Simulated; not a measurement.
**Time and memory for Li15PbS8**

```yaml
crystal:
  lattice:
    - [0.0, 5.6703356858, 5.6703356858]
    - [5.6703356858, 0.0, 5.6703356858]
    - [5.6703356858, 5.6703356858, 0.0]
  atoms:
    - { symbol: Pb, position: [0.375, 0.375, 0.375], spin: 1.0 }
    - { symbol: Li, position: [0.375, 0.375, 0.875] }
    - { symbol: Li, position: [0.375, 0.875, 0.375] }
    - { symbol: Li, position: [0.375, 0.875, 0.875] }
    - { symbol: Li, position: [0.875, 0.375, 0.375] }
    - { symbol: Li, position: [0.875, 0.375, 0.875] }
    - { symbol: Li, position: [0.875, 0.875, 0.375] }
    - { symbol: Li, position: [0.875, 0.875, 0.875] }
    - { symbol: Li, position: [0.125, 0.125, 0.125] }
    - { symbol: Li, position: [0.125, 0.125, 0.625] }
    - { symbol: Li, position: [0.125, 0.625, 0.125] }
    - { symbol: Li, position: [0.125, 0.625, 0.625] }
    - { symbol: Li, position: [0.625, 0.125, 0.125] }
    - { symbol: Li, position: [0.625, 0.125, 0.625] }
    - { symbol: Li, position: [0.625, 0.625, 0.125] }
    - { symbol: Li, position: [0.625, 0.625, 0.625] }
    - { symbol: S, position: [0.0, 0.0, 0.0] }
    - { symbol: S, position: [0.0, 0.0, 0.5] }
    - { symbol: S, position: [0.0, 0.5, 0.0] }
    - { symbol: S, position: [0.0, 0.5, 0.5] }
    - { symbol: S, position: [0.5, 0.0, 0.0] }
    - { symbol: S, position: [0.5, 0.0, 0.5] }
    - { symbol: S, position: [0.5, 0.5, 0.0] }
    - { symbol: S, position: [0.5, 0.5, 0.5] }
magnetization:
  spin_polarized: true
kpoints:
  mp_grid: { grid: [3, 3, 3] }
scf:
  occupations: { method: fermi_dirac, width: 0.01 }
hamiltonian:
  xc: pbe
  pseudopotentials: { kind: paw }
output:
  forces: true
  stress: true
  populations: true
  efg:
    quadrupole_moments_barn: { Li: -0.0401, S: -0.0694 }
    contact_densities: true
```

```sh
dft run input.yaml --threads 1 --pin off --max-ram 3072MiB --backend cpu --events-out ev --progress --plain --runs-dir out
```

It runs on 1 thread of Arm Neoverse V2 (aarch64; 8 cores open to the job, memory cap 3.0 GiB, no GPU), a shared host with a load of 0.7 a core.

Question: How much time and memory should be set aside?

Answer: About 49 s of wall time (49 s of CPU time) and 0.71 GiB. The run holds 107 valence electrons in 78 bands, about 7119 plane waves a k-point and 4 irreducible k-points, and took 13 SCF iterations. Times on a shared host vary by tens of per cent.
